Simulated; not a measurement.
A 7-atom cell of CsLiWO₄ (I-4) from a materials database at its r2SCAN geometry, run in a PAW code at 4 levels of theory. Calculated for a static, non-magnetic cell.

The PBE+SOC input:
```yaml
crystal:
  lattice:
    - [-2.9604785415, 2.9604785415, 4.1169416962]
    - [2.9604785415, -2.9604785415, 4.1169416962]
    - [2.9604785415, 2.9604785415, -4.1169416962]
  atoms:
    - { symbol: Cs, position: [0.0, 0.0, 0.0] }
    - { symbol: Li, position: [0.75, 0.25, 0.5] }
    - { symbol: W, position: [0.5, 0.5, 0.0] }
    - { symbol: O, position: [0.6119326789, 0.4403862266, 0.301394681] }
    - { symbol: O, position: [0.1389915456, 0.3105379979, 0.698605319] }
    - { symbol: O, position: [0.5596137734, 0.8610084544, 0.1715464523] }
    - { symbol: O, position: [0.6894620021, 0.3880673211, 0.8284535477] }
kpoints:
  mp_grid: { grid: [6, 6, 6] }
  band_path:
    path:
      - [0.0, 0.0, 0.0]
      - [0.0, 0.0, 0.5]
      - [0.25, 0.25, 0.25]
      - [0.0, 0.5, 0.0]
      - [0.5, 0.5, -0.5]
      - [0.3792749595, 0.6207250405, -0.3792749595]
      - [-0.3792749595, 0.3792749595, 0.3792749595]
      - [-0.2585499191, 0.2585499191, 0.5]
      - [0.5, 0.5, -0.2585499191]
    npoints: 1
hamiltonian:
  xc: pbe
scf:
  occupations: { method: fixed }
  n_extra_bands: 10
magnetization:
  noncollinear: true
  spin_orbit: true
output:
  forces: true
  stress: true
  eigenvalues: true
```

Main results, then, where recorded, the levels near the gap in eV from the Fermi energy (columns number the bands from 0), one row a point of the path (Γ, X, P, N, M, S, S₀, R, G):
```
Crystal: 7 atoms, lattice volume = 144.331 Å³
Symmetry: 4 space group operations + 4 with time reversal
Magnetic group: BNS 82.40 (UNI 700)
```
```
Basis set: ecut = 420 eV, 2757 PW (Γ)
k-points: 36 of 216 (time reversal used)
SCF 1 converged in 9 iterations: F = -18565.060012 eV  dr2 = 1.15e-8
Free energy (F): -18565.060012 eV
Fermi energy:    2.353834 eV
--- Forces (eV/Å), atoms counted from 1 ---
  atom   1  Cs      0.00000      0.00000      0.00000
  atom   2  Li      0.00000      0.00000      0.00000
  atom   3  W       0.00000      0.00000      0.00000
  atom   4  O       0.13358      0.36868    -0.26563
  atom   5  O     -0.13358    -0.36868    -0.26563
  atom   6  O       0.36868    -0.13358      0.26563
  atom   7  O     -0.36868      0.13358      0.26563
--- Stress (GPa, compression-positive) ---
        2.373312      -0.000001       0.000000
        0.000001       2.373312       0.000000
        0.000000       0.000000       2.379500
  P = ⅓ Tr σ = 2.3754 GPa (23.754 kbar)
```
```tsv
band_44	band_45	band_46	band_47	band_48	band_49	band_50	band_51	band_52	band_53	band_54	band_55
-0.098	-0.098	-0.007	-0.007	0.000	0.000	4.818	4.818	5.401	5.401	5.515	5.515
-0.385	-0.385	-0.250	-0.250	-0.233	-0.233	5.321	5.321	5.651	5.651	6.409	6.409
-0.290	-0.268	-0.251	-0.240	-0.236	-0.232	5.442	5.570	5.576	5.583	6.268	6.333
-0.450	-0.450	-0.330	-0.330	-0.043	-0.043	5.469	5.469	5.616	5.616	6.336	6.336
-0.400	-0.400	-0.283	-0.283	-0.258	-0.258	5.186	5.186	5.613	5.613	6.600	6.600
-0.372	-0.347	-0.266	-0.249	-0.236	-0.225	5.291	5.387	5.579	5.612	6.431	6.505
-0.372	-0.347	-0.266	-0.249	-0.236	-0.225	5.291	5.387	5.579	5.612	6.431	6.505
-0.371	-0.362	-0.318	-0.271	-0.195	-0.191	5.335	5.460	5.578	5.593	6.388	6.490
-0.371	-0.362	-0.318	-0.271	-0.195	-0.191	5.335	5.460	5.578	5.593	6.388	6.490
```

With PBE+SOC the gap is 4.82 eV and direct, at Γ.

r2SCAN. Against the first input these blocks differ (the band path and keys that only write files left aside):
```yaml
hamiltonian:
  xc: r2scan
scf:
  occupations: { method: fixed }
  n_extra_bands: 5
```
(magnetization left out)

```
Basis set: ecut = 500 eV, 3687 PW (Γ)
k-points: 36 of 216 (time reversal used)
SCF 1 converged in 8 iterations: F = -18569.259472 eV  dr2 = 1.79e-8
Free energy (F): -18569.259472 eV
Fermi energy:    1.933910 eV
--- Forces (eV/Å), atoms counted from 1 ---
  atom   1  Cs      0.00000      0.00000      0.00000
  atom   2  Li      0.00000      0.00000      0.00000
  atom   3  W       0.00000      0.00000      0.00000
  atom   4  O       0.00081      0.00043    -0.00038
  atom   5  O     -0.00081    -0.00043    -0.00038
  atom   6  O       0.00043    -0.00081      0.00038
  atom   7  O     -0.00043      0.00081      0.00038
--- Stress (GPa, compression-positive) ---
        0.009044      -0.000014       0.000000
        0.000014       0.009044       0.000000
        0.000000       0.000000       0.011309
  P = ⅓ Tr σ = 0.0098 GPa (0.098 kbar)
```
```tsv
band_22	band_23	band_24	band_25	band_26	band_27
-0.095	0.000	0.000	5.319	5.849	5.964
-0.389	-0.249	-0.242	5.795	6.119	6.818
-0.288	-0.246	-0.237	5.977	6.039	6.703
-0.457	-0.331	-0.042	5.931	6.064	6.747
-0.490	-0.279	-0.279	5.661	6.065	7.017
-0.374	-0.255	-0.249	5.806	6.047	6.886
-0.374	-0.255	-0.249	5.806	6.047	6.886
-0.369	-0.311	-0.198	5.862	6.038	6.858
-0.369	-0.311	-0.198	5.862	6.038	6.858
```

With r2SCAN the gap is 5.32 eV and direct, at Γ. The mean stress is close to zero (0.01 GPa).

HSE06. Against the first input these blocks differ (the band path and keys that only write files left aside):
```yaml
kpoints:
  mp_grid: { grid: [4, 4, 4] }
hamiltonian:
  xc: hse06
scf:
  occupations: { method: fixed }
  n_extra_bands: 5
```
(magnetization left out)

```
Basis set: ecut = 420 eV, 2757 PW (Γ)
k-points: 14 of 64 (time reversal used)
SCF 1 stopped early in 3 iterations: F = -18536.174107 eV  dr2 = 1.63e-4
Exchange kernel: α = 0.2500, screened, ω = 0.2079 Å⁻¹, Wigner–Seitz truncation, v(0) = 1046.5406 eV·Å³, q-mesh 4×4×4
SCF 2 stopped early in 6 iterations: F = -18540.855239 eV  dr2 = 5.53e-6
hybrid outer 1: dexx = +1.928e-2 eV, tail = 4.47e-5 eV
SCF 3 converged in 5 iterations: F = -18540.855090 eV  dr2 = 3.34e-9
hybrid outer 2: dexx = +5.199e-7 eV, tail = 1.60e-8 eV, Δε = 1.81e-3 eV, ΔF = 2.04e-2 eV/Å
SCF 4 converged in 2 iterations: F = -18540.855090 eV  dr2 = 2.14e-10
hybrid outer 3: dexx = +3.185e-10 eV, tail = 4.47e-10 eV, Δε = 3.09e-5 eV, ΔF = 1.89e-4 eV/Å
Free energy (F): -18540.855090 eV
Fermi energy:    1.225971 eV
--- Forces (eV/Å), atoms counted from 1 ---
  atom   1  Cs      0.00000      0.00000      0.00000
  atom   2  Li      0.00000      0.00000      0.00000
  atom   3  W       0.00000      0.00000      0.00000
  atom   4  O     -0.08052    -0.34708      0.26195
  atom   5  O       0.08052      0.34708      0.26195
  atom   6  O     -0.34708      0.08052    -0.26195
  atom   7  O       0.34708    -0.08052    -0.26195
--- Stress (GPa, compression-positive) ---
       -0.564562      -0.000003       0.000000
        0.000003      -0.564562       0.000000
        0.000000       0.000000      -0.539503
  P = ⅓ Tr σ = -0.5562 GPa (-5.562 kbar)
```
```tsv
band_22	band_23	band_24	band_25	band_26	band_27
-0.106	0.000	0.000	6.259	6.972	7.104
-0.414	-0.263	-0.258	6.882	7.264	7.889
-0.308	-0.262	-0.253	7.106	7.176	7.759
-0.485	-0.350	-0.047	7.059	7.202	7.810
-0.522	-0.293	-0.293	6.729	7.204	8.119
-0.405	-0.273	-0.264	6.905	7.182	7.968
-0.405	-0.273	-0.264	6.905	7.182	7.968
-0.393	-0.333	-0.211	6.973	7.169	7.940
-0.393	-0.333	-0.211	6.973	7.169	7.940
```

The HSE06 gap is direct at Γ: 6.26 eV. The mean pressure at these positions is -0.6 GPa, compression counted positive. (The program warns that its thresholds are loose for a hybrid's stress.)

Q: Another run on the same cell gave
```
Basis set: ecut = 420 eV, 2757 PW (Γ)
k-points: 14 of 64 (time reversal used)
SCF 1 stopped early in 3 iterations: F = -18536.173175 eV  dr2 = 1.65e-4
SCF 2 stopped early in 7 iterations: F = -18537.761609 eV  dr2 = 1.39e-6
hybrid outer 1: dexx = +2.536e-2 eV, tail = 4.29e-5 eV
SCF 3 converged in 5 iterations: F = -18537.761551 eV  dr2 = 3.16e-9
hybrid outer 2: dexx = +7.141e-7 eV, tail = 2.03e-8 eV, Δε = 1.63e-3 eV, ΔF = 2.03e-2 eV/Å
SCF 4 converged in 2 iterations: F = -18537.761551 eV  dr2 = 5.69e-10
hybrid outer 3: dexx = +4.863e-10 eV, tail = 1.22e-9 eV, Δε = 4.97e-5 eV, ΔF = 1.41e-4 eV/Å
Free energy (F): -18537.761551 eV
Fermi energy:    0.826708 eV
--- Forces (eV/Å), atoms counted from 1 ---
  atom   1  Cs      0.00000      0.00000      0.00000
  atom   2  Li      0.00000      0.00000      0.00000
  atom   3  W       0.00000      0.00000      0.00000
  atom   4  O     -0.07799    -0.34042      0.25723
  atom   5  O       0.07799      0.34042      0.25723
  atom   6  O     -0.34042      0.07799    -0.25723
  atom   7  O       0.34042    -0.07799    -0.25723
--- Stress (GPa, compression-positive) ---
       -0.575225      -0.000001       0.000000
        0.000001      -0.575225       0.000000
        0.000000       0.000000      -0.552076
  P = ⅓ Tr σ = -0.5675 GPa (-5.675 kbar)
```
```tsv
band_22	band_23	band_24	band_25	band_26	band_27
-0.108	0.000	0.000	7.010	7.756	7.892
-0.418	-0.265	-0.262	7.662	8.053	8.657
-0.310	-0.265	-0.256	7.893	7.964	8.525
-0.491	-0.354	-0.048	7.845	7.989	8.578
-0.528	-0.296	-0.296	7.506	7.990	8.893
-0.409	-0.277	-0.267	7.687	7.967	8.740
-0.409	-0.277	-0.267	7.687	7.967	8.740
-0.397	-0.337	-0.213	7.757	7.955	8.712
-0.397	-0.337	-0.213	7.757	7.955	8.712
```
Which level of theory gave it?

A: It is PBE0, judged by the exchange loop and the size of the gap (a near hybrid could fit too), on 4×4×4; the blocks that differ from the first input, but for the band path:
```yaml
kpoints:
  mp_grid: { grid: [4, 4, 4] }
hamiltonian:
  xc: pbe0
scf:
  occupations: { method: fixed }
  n_extra_bands: 5
```
(magnetization left out)
The PBE0 gap is direct at Γ: 7.01 eV. The mean pressure at these positions is -0.6 GPa, compression counted positive. The stress of a hybrid is loosely converged here.

Small level splittings and stresses of the hybrids carry the error of their coarser meshes.

Totals of different functionals, or with and without spin-orbit coupling, can't be compared.

Only the levels marked +SOC include spin-orbit coupling.

For some runs the program warns that the potential is rough where the density is thin, which bears on the empty states there.

Run times: 7 timed runs behind this (inputs of 7 atoms) needed 7.7 s to 1.9 min of wall time each (median 34 s), on 4 threads of Arm Neoverse V2. For example: PBE band structure, 7.7 s; r2SCAN single point, 13 s; PBE relaxation, 34 s; r2SCAN relaxation, 48 s; PBE0 single point, 97 s; HSE06 single point, 1.9 min. Launch command: `dft run input.yaml --threads 4 --pin off --max-ram 5529MiB --backend cpu --events-out ev --progress --plain --runs-dir out`. The times give a sense of scale, and aren't a controlled comparison. The hosts were shared, and the program was a development build.
